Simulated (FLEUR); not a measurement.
**CrB2 under changes of volume**

One of the cells (7.817 Å³/atom); the others are scaled copies at fixed shape and fractional positions:

```
CELL_PARAMETERS angstrom
2.97000 0.00000 0.00000
-1.48500 2.57210 0.00000
0.00000 0.00000 3.07000
ATOMIC_POSITIONS crystal
Cr 0.00000 0.00000 0.00000
B 0.66667 0.33333 0.50000
B 0.33333 0.66667 0.50000
```

* Program: FLEUR MaX-R8.1 (later development tree)
* Functional: PBEsol
* Potentials or basis: all-electron
* Basis: FLAPW
* Kmax: 4.93 1/bohr
* k mesh: 10 × 10 × 9
* Occupations: fermi-dirac, width 0.05 eV
* Spin: collinear spin, ferromagnetic start
* Starting moments: [3.001, 0.0, 0.0] μB

```tsv
volume (Å³/atom)	energy over the lowest point (meV/atom)	moment (μB per cell)
7.348	?	?
7.505	0.00	0.93
7.661	3.93	1.04
7.817	12.69	1.16
7.974	25.81	1.25
8.130	42.98	1.34
8.286	63.89	1.45
```

**Question.** What does the run at 7.348 Å³/atom give?

**Answer.** Energy over the lowest point 1.70 meV/atom; moment 0.84 μB per cell.

Worked out: A Birch-Murnaghan fit of order 3 (a polynomial in V^(-2/3)) to the other rows has its minimum at 7.46 Å³/atom, just outside them, with B0 = V·E''(V) = 256 GPa (rough, since the energies scatter) at fixed shape and positions, which overstates the stiffness. It gives 1.16 meV/atom at 7.348 Å³/atom, against the run's 1.70. A parabola through the other rows of the moment, of slope 0.753 μB per Å³/atom there, extrapolates to 0.82 μB, against the run's 0.84.

Energies are extrapolated to zero smearing.

Caveats: a cell with one magnetic atom can't hold antiferromagnetic order, which such compounds often take.

Timing: 7 timed runs behind this (PBEsol equation of state; inputs of 3 atoms) took 2.1 to 2.5 min of wall time each (median 2.3 min), on one thread of Intel Xeon 6975P-C (Granite Rapids). Launch command: `inpgen -f crystal.txt -profile fastHighL; fleur_MPI`. The hosts were shared with other jobs, which can slow a run.
